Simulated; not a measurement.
# Mo4H2SeS8: reference runs

How does Mo4H2SeS8 come out in PBE? The cell is run as given.

All numbers are computed with an electronic-structure code; they aren't measurements. Logs are shortened: lines on timing, memory, paths and dates and some standing lists are left out, and cuts for length are marked.

### Step 1. The cell of the first run

The cell holds a slab with vacuum, 15 atoms: a = 6.326 Å, b = 6.326 Å, c = 21.003 Å, α = 90.00°, β = 90.00°, γ = 120.00°.

### Step 2. Single point, PBE

Contents of input.yaml:

```yaml
crystal:
  lattice:
    - [6.3260014271, 0.0, 0.0]
    - [-3.1630007137, 5.4784779403, 0.0]
    - [0.0, 0.0, 21.003493365]
  atoms:
    - { symbol: S, position: [0.6666666667, 0.3333333333, 0.3808890198] }
    - { symbol: S, position: [0.6666666667, 0.8333333333, 0.3808890198] }
    - { symbol: S, position: [0.1666666667, 0.3333333333, 0.3808890198] }
    - { symbol: S, position: [0.1666666667, 0.8333333333, 0.3808890198] }
    - { symbol: Mo, position: [0.3333333333, 0.1666666667, 0.4524034495] }
    - { symbol: Mo, position: [0.3333333333, 0.6666666667, 0.4524034495] }
    - { symbol: Mo, position: [0.8333333333, 0.1666666667, 0.4524034495] }
    - { symbol: Mo, position: [0.8333333333, 0.6666666667, 0.4524034495] }
    - { symbol: S, position: [0.6666666667, 0.3333333333, 0.5238887253] }
    - { symbol: S, position: [0.6666666667, 0.8333333333, 0.5238887253] }
    - { symbol: S, position: [0.1666666667, 0.3333333333, 0.5238887253] }
    - { symbol: S, position: [0.1666666667, 0.8333333333, 0.5238887253] }
    - { symbol: Se, position: [0.5, 0.5, 0.6467254341] }
    - { symbol: H, position: [0.523902362, 0.7539518708, 0.6467254341] }
    - { symbol: H, position: [0.7791691671, 0.6163559016, 0.6467254341] }
hamiltonian:
  xc: pbe
  pseudopotentials: { kind: paw }
kpoints:
  mp_grid: { grid: [5, 5, 1] }
scf:
  occupations: { method: fermi_dirac, width: 0.05 }
output:
  forces: true
  eigenvalues: true
efield:
  axis: 3
  dipole_correction: true
  ramp_width: 0.04
```

Potentials or basis: built-in PAW.

Run with:

```bash
dft run input.yaml --threads 4 --pin off --max-ram 11264MiB --backend cpu --events-out ev --progress --plain --runs-dir out
```

The program printed:

```text
Warning: RAYON_NUM_THREADS=4 ignored (pool sized by the plan → 4); use --threads N
Engine: dft, aarch64-unknown-linux-gnu
Pseudopotentials: kind: paw
Pseudopotential: S, paw, valence charge 6, recommended cutoff 420 eV (normal), S.paw
Pseudopotential: Mo, paw, valence charge 14, recommended cutoff 420 eV (normal), Mo.paw
Pseudopotential: Se, paw, valence charge 16, recommended cutoff 420 eV (normal), Se.paw
Pseudopotential: H, paw, valence charge 1, recommended cutoff 420 eV (normal), H.paw
Functional definition: PBE
  parameter kappa = 0.804
  parameter beta = 0.06672455060314922
  exchange = pbe_x(kappa = kappa, mu = beta*pi^2/3)
  correlation = pbe_c(beta = beta)
Crystal: 15 atoms, lattice volume = 727.915 Å³
Basis set: ecut = 420 eV, 14207 PW (Γ), exchange–correlation on 90×90×288 points (8 copies of the dense FFT grid, shifted against one another)
Bands: 76, of which v1, the nominal top of the filled ones, is band 61 counted from 1 (60 counted from 0)
Symmetry: 1 space group operations
Space group: P1 (ITA 1), of the structure as read, at distance tolerance 9.0e-5 Å
k-points: 13 of 25 (time reversal used)
Non-local potential: S, projectors of the file, l = 0: 2, l = 1: 2, l = 2: 2
Non-local potential: Mo, projectors of the file, l = 0: 3, l = 1: 2, l = 2: 2, l = 3: 1
Non-local potential: Se, projectors of the file, l = 0: 2, l = 1: 2, l = 2: 3, l = 3: 1
Non-local potential: H, projectors of the file, l = 0: 2, l = 1: 1
PAW form: soft (Blöchl's): semilocal exchange-correlation on the pseudo side does not see the compensation charge
PAW one-centre angular grid: S, 110 points (default); XC on 64 Gauss nodes
PAW one-centre angular grid: Mo, 590 points (default); XC on 64 Gauss nodes
PAW one-centre angular grid: Se, 590 points (default); XC on 64 Gauss nodes
PAW one-centre angular grid: H, 110 points (default); XC on 64 Gauss nodes
Initial density: superposition of atomic densities (neutral atoms: chi_scale 0, normalization atom), corrected by the library's trained network
Initial wavefunctions: pseudopotential atomic-orbital guess
Functional: x = pbe(κ = 0.804, μ = 0.2195149727645171), c = pbe(β = 0.06672455060314922)
SCF iter   1: F=—  HF=-32551.118886 eV  |F-HF|=—  |Δ(HF+E_count)|=         —  Δρ=3.60e-3  dr2=1.22e-1  ethr=1.77e-3  p=0.072 e·Å  D=1.80e-2 V/Å  ΔV_dip=-0.38 eV  dr2_dipole=6.52e-3  V_vac-E_F(+/−)=4.71/5.09 eV  ⟨swp⟩=7.8  Hψ=4409  notcnv=0
efield: sawtooth ramp at fractional position 0.9938 (placed from the atoms, in the widest stretch of the axis that holds none; the zero of the levels goes with the place), width 0.0400; the density the first Hamiltonian is built on has a dipole p = 0.072 e·Å; the dipole correction subtracts the counter field D = 1.80e-2 V/Å, which shifts the + side's vacuum level by -0.38 eV against the − side's; the planar-averaged density in the ramp window peaks in size at 4.1e-5 e/Å³
preconditioner: auto → Resta (q_TF=auto, 2.026 Å⁻¹)  ε∞=3.2  [insulator: Δε(μ)=1.077 eV  Ē_g=8.217 eV  σ=0.050 eV  W_gap=1.00  n_scr=96 (ndim 8)  ℏωp=12.3 eV  f_vac=0.628  D(μ)=0.00/eV (n_scr^D=0)  ε∞_Penn≈3.2  vacuum switching on, ρ_ref=4.9e-3 e/Å³]
SCF iter   2: F=—  HF=-32551.136316 eV  |F-HF|=—  |Δ(HF+E_count)|=   1.74e-2  Δρ=2.41e-3  dr2=7.22e-2  ethr=9.98e-5  p=0.095 e·Å  D=2.36e-2 V/Å  ΔV_dip=-0.49 eV  dr2_dipole=6.16e-3  V_vac-E_F(+/−)=4.53/5.02 eV  ⟨swp⟩=3.0  Hψ=1792  notcnv=0  defer=60
SCF iter   3: F=—  HF=-32551.132045 eV  |F-HF|=—  |Δ(HF+E_count)|=   4.27e-3  Δρ=1.39e-3  dr2=7.54e-3  ethr=5.92e-5  p=0.070 e·Å  D=1.74e-2 V/Å  ΔV_dip=-0.37 eV  dr2_dipole=2.95e-4  V_vac-E_F(+/−)=4.62/4.99 eV  ⟨swp⟩=2.0  Hψ=1378  notcnv=0  defer=60
SCF iter   4: F=—  HF=-32551.141009 eV  |F-HF|=—  |Δ(HF+E_count)|=   8.96e-3  Δρ=8.03e-4  dr2=1.15e-2  ethr=6.18e-6  p=0.068 e·Å  D=1.68e-2 V/Å  ΔV_dip=-0.35 eV  dr2_dipole=1.98e-4  V_vac-E_F(+/−)=4.60/4.95 eV  ⟨swp⟩=2.1  Hψ=1481  notcnv=0  defer=60
SCF iter   5: F=—  HF=-32551.140116 eV  |F-HF|=—  |Δ(HF+E_count)|=   8.93e-4  Δρ=1.20e-4  dr2=1.45e-4  ethr=6.18e-6  p=0.062 e·Å  D=1.55e-2 V/Å  ΔV_dip=-0.33 eV  dr2_dipole=6.13e-6  V_vac-E_F(+/−)=4.59/4.92 eV  ⟨swp⟩=2.0  Hψ=1245  notcnv=0  defer=60
SCF iter   6: F=—  HF=-32551.140137 eV  |F-HF|=—  |Δ(HF+E_count)|=   2.10e-5  Δρ=6.66e-5  dr2=7.02e-5  ethr=1.19e-7  p=0.061 e·Å  D=1.52e-2 V/Å  ΔV_dip=-0.32 eV  dr2_dipole=2.70e-6  V_vac-E_F(+/−)=4.59/4.91 eV  ⟨swp⟩=2.7  Hψ=1700  notcnv=0  defer=60
SCF iter   7: F=—  HF=-32551.140087 eV  |F-HF|=—  |Δ(HF+E_count)|=   5.00e-5  Δρ=2.72e-5  dr2=1.38e-5  ethr=5.75e-8  p=0.061 e·Å  D=1.52e-2 V/Å  ΔV_dip=-0.32 eV  dr2_dipole=8.35e-7  V_vac-E_F(+/−)=4.59/4.91 eV  ⟨swp⟩=2.0  Hψ=1328  notcnv=0  defer=60
SCF iter   8: F=—  HF=-32551.140087 eV  |F-HF|=—  |Δ(HF+E_count)|=   1.49e-7  Δρ=1.28e-5  dr2=1.28e-6  ethr=1.13e-8  p=0.061 e·Å  D=1.51e-2 V/Å  ΔV_dip=-0.32 eV  dr2_dipole=2.14e-8  V_vac-E_F(+/−)=4.59/4.91 eV  ⟨swp⟩=2.0  Hψ=1226  notcnv=0  defer=60
SCF iter   9: F=-32551.140088 eV  HF=-32551.140088 eV  |F-HF|=8.15e-9  |Δ(HF+E_count)|=   6.69e-7  Δρ=2.74e-6  dr2=7.16e-8  ethr=8.20e-11  p=0.061 e·Å  D=1.51e-2 V/Å  ΔV_dip=-0.32 eV  dr2_dipole=2.64e-11  V_vac-E_F(+/−)=4.59/4.91 eV  ⟨swp⟩=11.5  Hψ=5469  notcnv=0
SCF 1 converged in 9 iterations: F = -32551.140088 eV  dr2 = 7.16e-8
SCF converged after 9 iterations
Free energy (F): -32551.140088 eV
Harris-Foulkes:  -32551.140088 eV  (|F-HF|=8.15e-9)
Internal energy: -32551.140085 eV  (E = F + TS)
E sigma→0 (E₀):  -32551.140087 eV
Entropy (-TS):   -0.000002 eV (-0.000 meV/atom)
Fermi energy:    0.550426 eV
Dipole field:    D = 0.015148 V/Å  (p = 0.060938 e·Å, saw-weighted, corrected)
Work function:   Φ+ = 4.5900 eV   Φ− = 4.9082 eV
Levels:          The Fermi level and band energies are counted from a zero that moves with the ramp; work functions are not
--- Per-component energies (eV) ---
  E_band       = -2277.354339
  E_kinetic    = 2783.047935
  E_local      = -79116.093952  (includes V_loc(G=0)·N_el)
  E_nonlocal   = 205.966989
  E_hartree    = 37996.308653
  E_xc         = -1640.020895
  E_vxc        = -1746.371739  (∫ρ·V_xc dr)
  E_paw        = -19520.011797  (= ΣΔE_a)
  E_vpaw       = -397.761585  (= ΣTr[D̂ρ^β])
  E_aug_tail   = -0.002800  (compensation charges beyond the density's cutoff)
  E_efield     = 0.000462  (sawtooth field / dipole correction)
  E_vefield    = 1.271740  (∫n·V_field dr)
  E_ewald      = 26739.665319
  E_smearing   = -0.000002  (= −TS)
  E_closure    = 0.000000  (closes the sum)
  Σ components = -32551.140088   (vs F -32551.140088, Δ=0.00e0)
--- Forces (eV/Å), atoms counted from 1 ---
  atom   1  S     -0.00741180     0.00468242    -1.39682223
  atom   2  S      0.00091976    -0.00815243    -1.40404216
  atom   3  S      0.00701228     0.00576299    -1.39472972
  atom   4  S     -0.00017195    -0.00082126    -1.40746659
  atom   5  Mo    -0.01263486     0.10746451     0.11664670
  atom   6  Mo     0.09354259    -0.04722596     0.09555478
  atom   7  Mo    -0.00162953    -0.01815068    -0.45061347
  atom   8  Mo    -0.09330419    -0.05182429     0.11204719
  atom   9  S      0.20923523    -0.14889428     1.16386808
  atom  10  S      0.02309072     0.31661459     0.98376489
  atom  11  S     -0.22406456    -0.10830155     1.18831242
  atom  12  S      0.00318006     0.00242482     1.39497349
  atom  13  Se     0.52171616     1.19394732     0.73772300
  atom  14  H      0.39685274    -0.92994973     0.16702600
  atom  15  H     -0.91631851    -0.31753628     0.09390557
  max |Σ_I F_I| component: 1.48e-4 eV/Å
--- Band table (eV; the first three rows and the last of 13) ---
  k-point 0: bands = ["-61.3644", "-61.3313", "-61.3288", "-61.2367", "-47.7058", "-47.6938", "-47.5097", "-47.4489", "-47.4119", "-35.7472", "-35.7109", "-35.7085", "-35.5346", "-35.4623", "-35.4598", "-35.4169", "-35.3995", "-35.3981", "-35.3690", "-35.2915", "-35.2905", "-14.9475", "-13.6008", "-13.1745", "-13.0023", "-12.9984", "-12.9704", "-12.7329", "-12.7299", "-12.7207", "-6.5691", "-6.5565", "-6.5465", "-6.4392", "-5.7194", "-5.5216", "-5.4606", "-5.2315", "-4.9712", "-4.8286", "-4.6360", "-4.0375", "-4.0056", "-3.9933", "-3.9238", "-3.5192", "-3.5185", "-2.6860", "-2.3419", "-2.3263", "-2.3006", "-2.2998", "-2.2505", "-1.6894", "-1.6880", "-1.6853", "-1.2816", "-1.2135", "-1.1885", "-0.8095", "-0.0048", "1.6946", "1.7186", "1.7191", "2.2545", "2.2744", "2.2827", "2.2834", "2.3504", "2.6892", "2.6958", "3.1318", "3.3366", "3.4964", "3.5161", "3.6418"]
  k-point 1: bands = ["-61.3611", "-61.3339", "-61.3289", "-61.2372", "-47.7058", "-47.6938", "-47.5097", "-47.4489", "-47.4119", "-35.7218", "-35.6885", "-35.6768", "-35.5274", "-35.4677", "-35.4601", "-35.4357", "-35.4225", "-35.3949", "-35.3707", "-35.3277", "-35.2999", "-14.7951", "-13.5752", "-13.2459", "-13.1426", "-13.0070", "-12.9739", "-12.7991", "-12.7199", "-12.7079", "-6.3888", "-6.3776", "-6.3635", "-6.2852", "-5.7145", "-5.5928", "-5.3588", "-5.2462", "-4.8804", "-4.7241", "-4.5835", "-4.0607", "-3.9112", "-3.8807", "-3.8435", "-3.8107", "-3.3564", "-3.1462", "-2.5339", "-2.4710", "-2.3445", "-2.3167", "-2.2681", "-2.1846", "-1.8639", "-1.8416", "-1.4441", "-1.1923", "-1.1417", "-0.7985", "-0.1299", "1.7003", "1.7361", "1.7555", "2.1190", "2.1436", "2.2673", "2.2802", "2.3916", "2.4948", "2.5730", "3.2527", "3.3204", "3.4224", "3.5079", "3.6209"]
  k-point 2: bands = ["-61.3531", "-61.3411", "-61.3290", "-61.2381", "-47.7058", "-47.6938", "-47.5097", "-47.4489", "-47.4119", "-35.6764", "-35.6391", "-35.5864", "-35.5097", "-35.4853", "-35.4841", "-35.4828", "-35.4602", "-35.4071", "-35.3798", "-35.3734", "-35.3172", "-14.3763", "-13.8085", "-13.4672", "-13.1164", "-13.0200", "-13.0095", "-12.9114", "-12.7035", "-12.6896", "-6.0608", "-6.0369", "-5.9949", "-5.9614", "-5.7339", "-5.7284", "-5.3969", "-4.8228", "-4.6227", "-4.4992", "-4.4138", "-4.3638", "-4.0897", "-3.8950", "-3.8359", "-3.7350", "-3.5382", "-3.3571", "-3.3419", "-3.0418", "-2.9113", "-2.3375", "-2.2417", "-2.1397", "-2.0137", "-1.7211", "-1.4858", "-1.2205", "-1.1796", "-0.9987", "-0.5414", "1.6920", "1.7160", "1.8098", "1.8860", "1.9567", "2.1248", "2.2298", "2.3324", "2.4178", "2.7708", "2.8224", "3.0101", "3.1452", "3.5407", "3.7142"]
  k-point 12: bands = ["-61.3559", "-61.3364", "-61.3310", "-61.2379", "-47.7058", "-47.6938", "-47.5097", "-47.4489", "-47.4119", "-35.6857", "-35.6330", "-35.6318", "-35.5151", "-35.4942", "-35.4752", "-35.4631", "-35.4315", "-35.4077", "-35.3735", "-35.3726", "-35.3166", "-14.5093", "-13.5917", "-13.4069", "-13.3433", "-13.0902", "-12.8587", "-12.8377", "-12.8032", "-12.6355", "-6.1400", "-6.1166", "-6.0716", "-6.0062", "-5.9579", "-5.4908", "-5.1405", "-5.0213", "-4.8186", "-4.5943", "-4.4694", "-4.2576", "-4.1072", "-3.8844", "-3.8292", "-3.6362", "-3.5843", "-3.3724", "-3.0858", "-3.0573", "-2.5107", "-2.4975", "-2.3906", "-2.1130", "-1.9637", "-1.6301", "-1.4354", "-1.4262", "-0.9872", "-0.8522", "-0.4157", "1.4398", "1.6800", "1.7465", "1.9617", "2.0107", "2.0469", "2.1123", "2.2107", "2.7617", "2.8475", "2.9112", "3.0418", "3.1240", "3.5555", "3.8457"]
```

It took 23 s on 4 threads of Arm Neoverse V2, shared host; peak memory 1.7 GiB.

Results:

| Property | Result |
| --- | --- |
| Free energy | -32551.1401 eV |
| Largest force | 1.497 eV/Å |
| Band gap on the k mesh | 1.18 eV, indirect (least direct gap 1.70 eV) |
| Work function of the upper face | 4.59 eV |
| Work function of the lower face | 4.91 eV |
| Dipole across the slab | 0.061 e·Å |

Forces in eV/Å, atoms in the order of the input:
```
S   -0.007  0.005 -1.397
S    0.001 -0.008 -1.404
S    0.007  0.006 -1.395
S    0.000 -0.001 -1.407
Mo  -0.013  0.107  0.117
Mo   0.094 -0.047  0.096
Mo  -0.002 -0.018 -0.451
Mo  -0.093 -0.052  0.112
S    0.209 -0.149  1.164
S    0.023  0.317  0.984
S   -0.224 -0.108  1.188
S    0.003  0.002  1.395
Se   0.522  1.194  0.738
H    0.397 -0.930  0.167
H   -0.916 -0.318  0.094
```

Caveat: odd divisions of the mesh miss points on the zone boundary, where band edges often lie, so the gap on the mesh can be too wide.
